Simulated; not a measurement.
A 2-atom cell of ZnO started from a crystallographic database, relaxed with r2SCAN in a PAW code: space group F-43m (No. 216), cubic; a = 4.553 Å in the conventional setting, 11.80 Å³ an atom. Zn has 4 O at 1.97 Å; O has 4 Zn at 1.97 Å. The primitive cell holds 2 atoms in 23.59 Å³. No spin polarisation and no zero-point or thermal motion.

Computed values: PBE gives a gap of 0.70 eV and PBE0 (25 % exact exchange) 3.10 eV; one over PBE's mean ε∞ is 0.187. HSE06 (6×6×6) gives a least gap of 2.41 eV, direct. In PBE's bands the lowest conduction level rises by 0.382 eV from Γ to the point 0.1380 1/Å along Γ–X; the direct gap at Γ is 0.70 eV. r2SCAN's ε∞ is 4.51.

**Question.** What is the density?

**Answer.** The cell holds 1 Zn, 1 O: M = 1×65.380 + 1×15.999 = 81.38 u in V = 23.59 Å³. ρ = 1.66054 × M/V = 1.66054 × 81.38/23.59 = 5.728 g/cm³, for the static r2SCAN lattice.

**Question.** Taking the gap as linear in the share of unscreened exchange, estimate the gap of the hybrid whose share is 1/ε∞.

**Answer.** The slope is (3.10 − 0.70)/0.25 = 9.60 eV per unit share, so E_g ≈ 0.70 + 9.60 × 0.187 = 2.50 eV. The run with that share gives 2.47 eV (6×6×6 mesh), -0.03 eV from the straight line.

**Question.** At what wavelength does absorption set in by HSE06, excitons left aside?

**Answer.** λ = 1239.84 eV nm/E: 514 nm for the least gap. The direct edge lies in the visible range.

**Question.** Estimate the electron mass at Γ from the rise of PBE's conduction level.

**Answer.** A parabola gives m*/mₑ = (ħ²/2mₑ) k²/ΔE = 3.810 × 0.1380²/0.382 = 0.190. The band flattens away from Γ; with E(1 + E/E_g) = ħ²k²/2m* the mass at the edge is 0.190/(1 + 0.382/0.70) = 0.123 (1/E_g is only a rough value for the bending). It is PBE's mass, and a gap that is too small makes it too light.

**Question.** What refractive index and reflectivity at normal incidence follow, below the gap and above the phonons?

**Answer.** n = √4.51 = 2.124; R = ((n − 1)/(n + 1))² = (1.124/3.124)² = 12.9 % a face.

The meshes of the hybrids are coarse, so their gaps aren't converged to the digits shown.

Run times: 9 timed runs behind this (inputs of 2 atoms) took 1.2 to 30 s of wall time each (median 14 s), on 2 threads of Arm Neoverse V1. Among them: PBE band structure, 1.5 s; PBE relaxation, 2.5 s; r2SCAN relaxation, 5.6 s; PBE0 single point, 26 s; HSE06 single point, 26 s. Launch command: `dft run input.yaml --threads 2 --pin off --max-ram 2211MiB --backend cpu --events-out ev --progress --plain --runs-dir out`. The times give a sense of scale, and aren't a controlled comparison. The hosts were shared with other jobs. The program was a development build.
